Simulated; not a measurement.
# Mechanical response of HfN (Fm-3m)

```yaml
crystal:
  lattice:
    - [0.00000, 2.26287, 2.26287]
    - [2.26287, 0.00000, 2.26287]
    - [2.26287, 2.26287, 0.00000]
  atoms:
    - { symbol: Hf, position: [0.00000, 0.00000, 0.00000] }
    - { symbol: N, position: [0.50000, 0.50000, 0.50000] }
```

Level of theory, where no other is named: r²SCAN, all-electron LAPW, scalar-relativistic. k mesh 18×18×18, strains of ±0.003, Fermi-Dirac smearing of 0.080 eV, basis error target 1 meV/atom. The cell was relaxed by PAW under this functional.

The cell is cubic and carries a residual pressure of -0.01 GPa at this level. Each strain component that symmetry leaves independent is applied at ±0.003, the ions relax wherever a strain frees them, and the stress (tension positive, GPa) is read. Shears are engineering strains, γ = 2ε.

```tsv
strain	size	σxx	σyy	σzz	σyz	σxz	σxy
xx	-0.003	-1.8255	-0.3598	-0.3598	0.0000	0.0000	0.0000
xx	+0.003	1.7814	0.3738	0.3738	0.0000	0.0000	0.0000
yz	-0.003	0.0098	0.0082	0.0082	-0.3802	0.0000	0.0000
yz	+0.003	0.0098	0.0082	0.0082	0.3802	0.0000	0.0000
```

A central difference gives one constant, for example C11 ≈ (1.7814 − (-1.8255))/(0.006) = 601.1 GPa; the program then imposes the crystal's symmetry on the whole matrix.

What are the independent elastic constants?

C11 = 601.2, C12 = 122.3, C44 = 126.7 GPa.

Do they meet the Born conditions?

C11 − C12 = 478.9, C11 + 2C12 = 845.7 and C44 = 126.7 GPa must all be positive, so the crystal is elastically stable; that says nothing yet of its phonons.

What moduli does a random aggregate of grains have?

B = (C11 + 2C12)/3 = 281.9 GPa. G_V = (C11 − C12 + 3C44)/5 = 171.8 and G_R = 5(C11 − C12)C44/(4C44 + 3(C11 − C12)) = 156.1, so G_H = 164.0 GPa. Then E = 9BG/(3B + G) = 412.0 GPa, ν = (3B − 2G)/(6B + 2G) = 0.256 and B/G = 1.72, on the brittle side of Pugh's 1.75 (a rule of thumb).

With the density of 13.793 g/cm³, how fast does sound travel, and what Debye temperature follows?

| direction | slow (m/s) | middle (m/s) | fast (m/s) |
| --- | --- | --- | --- |
| [100] | 3031 | 3031 | 6602 |
| [110] | 3031 | 4166 | 5951 |
| [111] | 3826 | 3826 | 5717 |

The mean of v⁻³ over directions and branches gives v_m = 3794 m/s and θ_D = (ħ/k_B) v_m (6π²n)^(1/3) = 499 K, n being atoms per volume. Young's modulus spans 331 to 560 GPa over directions, and the universal anisotropy index is 0.50.

How far do the constants move if PAW replaces LAPW in the same cell?

```csv
constant,LAPW (GPa),PAW (GPa),difference
C11,601.2,600.2,-1.0
C12,122.3,122.5,0.2
C44,126.7,126.5,-0.2
```

Caveats: responses of metals move with mesh and smearing; no spin-orbit coupling on heavy atoms; the frozen-core PAW files of the compared runs were fitted under PBE, their cores solved anew for this functional.

Run times: of two timed runs behind this (r2SCAN elastic-constant; inputs of 2 atoms), the shorter took 2.5 min of wall time and the longer 14 min, on one thread of Arm Neoverse V2. Launch command: `dft run input.yaml --threads 1 --pin off --max-ram 2560MiB --backend cpu --events-out ev --progress --plain --runs-dir out`. The hosts were shared, so the times are rough. The program was a development build.
